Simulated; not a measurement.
NbAl3: the effect of functional

Crystal: NbAl3.

```xyz
4
Lattice="-1.9546 1.9546 4.3766 1.9546 -1.9546 4.3766 1.9546 1.9546 -4.3766" Properties=species:S:1:pos:R:3 pbc="T T T"
Nb    0.0000    0.0000    0.0000
Al    1.9546    0.0000    2.1883
Al    0.0000    1.9546    2.1883
Al    0.0000    0.0000    4.3766
```

The cell comes from a database or a generator and needn't be the stable form of this composition.

The cell isn't the ideal one: volume scaled by 1.06.

Alike in all runs:

| Property | Result |
| --- | --- |
| Program | unnamed code |
| Task | single point |
| Potentials or basis | all-electron LAPW, scalar-relativistic |
| Cutoff | 181 eV (chosen from the basis error) |
| Basis error allowed | 0.002 eV/atom |
| k mesh | 10 × 10 × 10 |
| Occupations | fermi-dirac, width 0.05 eV |
| Spin | no spin polarisation |

One run gave: pressure -7.7 GPa. Which functional did it use?
A. LDA
B. r2SCAN
C. PBEsol

C.

```tsv
functional	pressure (GPa)
LDA	-10.3
PBEsol	-7.7
r2SCAN	-7.1
```

Wall-clock times with 4 atoms in the input: PBEsol single point, 20 s; LDA single point, 20 s; r2SCAN single point, 22 s. They ran on 2 threads of Arm Neoverse V2. Each time covers all that its run computed. The hosts were shared, and the program was a development build.
